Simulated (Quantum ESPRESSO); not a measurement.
## MnAu: equation of state with PBEsol

MnAu:

```
Au Mn
1.0
     3.18872    0.00000    0.00000
     0.00000    3.18872    0.00000
     0.00000    0.00000    3.30986
Au Mn
1 1
Direct
  0.00000 0.00000 0.00000
  0.50000 0.50000 0.50000
```

The cell comes from a database or a generator and needn't be the stable form of this composition.

| Quantity | Value |
| --- | --- |
| Program | Quantum ESPRESSO 7.5 |
| Task | equation of state |
| Functional | PBEsol |
| Potentials or basis | GBRV 1.5 PBEsol |
| Cutoff | 612 eV |
| Density cutoff | 4898 eV |
| k mesh | 8 × 8 × 8 |
| Occupations | fermi-dirac, width 0.05 eV |
| Spin | collinear spin, ferromagnetic start |
| Starting moments | [0.0, 4.0] μB |
| Mixing beta | 0.3 |
| Most SCF iterations | 120 |
| SCF threshold | 4e-10 Ry |

```yaml
Equilibrium_volume: "15.63 Å³/atom (rough: see the caveat)"
Bulk_modulus_at_fixed_shape_and_positions: 121 GPa (rough)
```

Energy against volume, from the lowest point:
```
volume (Å³/atom)  energy (meV/atom)
          15.818               0.00
          16.154               5.48
          16.491              15.64
          16.827              29.92
          17.164              47.96
          17.500              69.36
          17.837              93.83
```

All runs of the series together: 4.3 min on 2 threads of Arm Neoverse V2, with other jobs on the host.

Caveat: the minimum lies near or beyond the end of the volumes run; the cell was scaled at fixed shape and fractional positions, which overstates the stiffness of a crystal with free parameters, most of all of layers and chains. Spin-orbit coupling is left out, which matters for the levels of Au.
